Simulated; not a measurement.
input.yaml

```yaml
crystal:
  lattice:
    - [3.0012463238, 0.0, 0.0]
    - [0.0, 3.0012463238, 0.0]
    - [0.0, 0.0, 3.0012463238]
  atoms:
    - { symbol: Ti, position: [0.5, 0.5, 0.5] }
    - { symbol: Pd, position: [0.0, 0.0, 0.0] }
basis:
  ecutwfc: 420
kpoints:
  mp_grid: { grid: [14, 14, 14] }
hamiltonian:
  xc: pbesol
scf:
  occupations: { method: gaussian, width: 0.1 }
output:
  forces: true
  stress: true
  eigenvalues: true
```

Run as
```bash
dft run input.yaml --threads 1 --pin off --max-ram 2560MiB --backend cpu --events-out ev --progress --plain --runs-dir out
```

Theory: DFT PBEsol, scalar-relativistic, plane waves, PAW.

Part of what the program printed, abridged (iterations and final results):

```
SCF iter   1: F=—  HF=-9381.223122 eV  |F-HF|=—  |Δ(HF+E_count)|=         —  Δρ=1.04e-2  dr2=2.75e-2  ethr=1.77e-3  ⟨swp⟩=5.0  Hψ=9659  notcnv=0
SCF iter   2: F=—  HF=-9381.217605 eV  |F-HF|=—  |Δ(HF+E_count)|=   5.52e-3  Δρ=4.41e-3  dr2=5.30e-3  ethr=9.18e-5  ⟨swp⟩=2.1  Hψ=3825  notcnv=0  defer=2
SCF iter   3: F=—  HF=-9381.216244 eV  |F-HF|=—  |Δ(HF+E_count)|=   1.36e-3  Δρ=4.85e-4  dr2=7.73e-5  ethr=1.77e-5  ⟨swp⟩=2.0  Hψ=3066  notcnv=0  defer=2
SCF iter   4: F=—  HF=-9381.216238 eV  |F-HF|=—  |Δ(HF+E_count)|=   5.93e-6  Δρ=8.44e-5  dr2=1.48e-6  ethr=2.58e-7  ⟨swp⟩=2.1  Hψ=2941  notcnv=0  defer=2
SCF iter   5: F=-9381.216238 eV  HF=-9381.216238 eV  |F-HF|=1.74e-8  |Δ(HF+E_count)|=   6.77e-8  Δρ=1.36e-5  dr2=4.06e-8  ethr=4.94e-9  ⟨swp⟩=2.0  Hψ=3062  notcnv=0  defer=2
SCF iter   6: F=-9381.216238 eV  HF=-9381.216238 eV  |F-HF|=2.58e-10  |Δ(HF+E_count)|=   2.06e-9  Δρ=1.49e-6  dr2=3.06e-10  ethr=1.35e-10  ⟨swp⟩=2.0  Hψ=7964  notcnv=0
SCF 1 converged in 6 iterations: F = -9381.216238 eV  dr2 = 3.06e-10
SCF converged after 6 iterations
Free energy (F): -9381.216238 eV
Harris-Foulkes:  -9381.216238 eV  (|F-HF|=2.58e-10)
Internal energy: -9381.201162 eV  (E = F + TS)
E sigma→0 (E₀):  -9381.208700 eV
Entropy (-TS):   -0.015076 eV (-7.538 meV/atom)
Fermi energy:    20.799688 eV
--- Per-component energies (eV) ---
  E_band       = -225.465052
  E_kinetic    = 795.108364
  E_local      = -2412.977761  (includes V_loc(G=0)·N_el)
  E_nonlocal   = 226.122539
  E_hartree    = 1002.633264
  E_xc         = -268.776451
  E_vxc        = -338.517965  (∫ρ·V_xc dr)
  E_paw        = -4707.221136  (= ΣΔE_a)
  E_vpaw       = -500.468030  (= ΣTr[D̂ρ^β])
  E_aug_tail   = 0.000291  (compensation charges beyond the density's cutoff)
  E_ewald      = -4016.532181
  E_core_change = 0.441908  (= ΣΔE_core)
  E_smearing   = -0.015076  (= −TS)
--- Forces (eV/Å), atoms counted from 1 ---
  atom   1  Ti     0.00000000     0.00000000     0.00000000
  atom   2  Pd     0.00000000     0.00000000     0.00000000
--- Stress (GPa, compression-positive) ---
       28.897388       0.000000       0.000000
        0.000000      28.897388       0.000000
        0.000000       0.000000      28.897388
  P = ⅓ Tr σ = 28.8974 GPa (288.974 kbar)
--- Band table (eV; the first three rows and the last of 120) ---
  k-point 0: bands = ["-64.8644", "-36.1894", "-30.5854", "-30.5854", "-30.5854", "-12.4384", "-12.4384", "-12.4384", "12.5394", "14.3547", "14.3547", "17.1388", "17.1388", "17.1388", "21.3396", "21.3396", "23.4972", "23.4972", "23.4972"]
  k-point 1: bands = ["-64.8641", "-36.1884", "-30.5889", "-30.5849", "-30.5849", "-12.4544", "-12.4379", "-12.4379", "12.6486", "14.3971", "14.4283", "17.1195", "17.1195", "17.1612", "21.2601", "21.3686", "23.3218", "23.3218", "23.4572"]
  k-point 2: bands = ["-64.8633", "-36.1858", "-30.5987", "-30.5836", "-30.5836", "-12.4991", "-12.4365", "-12.4365", "12.9660", "14.5209", "14.6416", "17.0663", "17.0663", "17.2252", "21.0334", "21.4418", "22.8887", "22.8887", "23.3439"]
  k-point 119: bands = ["-64.8472", "-36.0996", "-30.6557", "-30.6557", "-30.6557", "-12.6866", "-12.6866", "-12.6866", "15.5611", "15.5611", "15.5611", "18.6019", "18.6019", "18.6019", "18.6128", "18.6128", "23.7202", "23.7202", "28.8088"]
```

The calculation finished and met its thresholds.

The run took 6.5 s on 1 thread of Intel(R) Xeon(R) Processor @ 2.50GHz (Skylake/Cascade Lake), on a shared host, peak memory 0.37 GiB.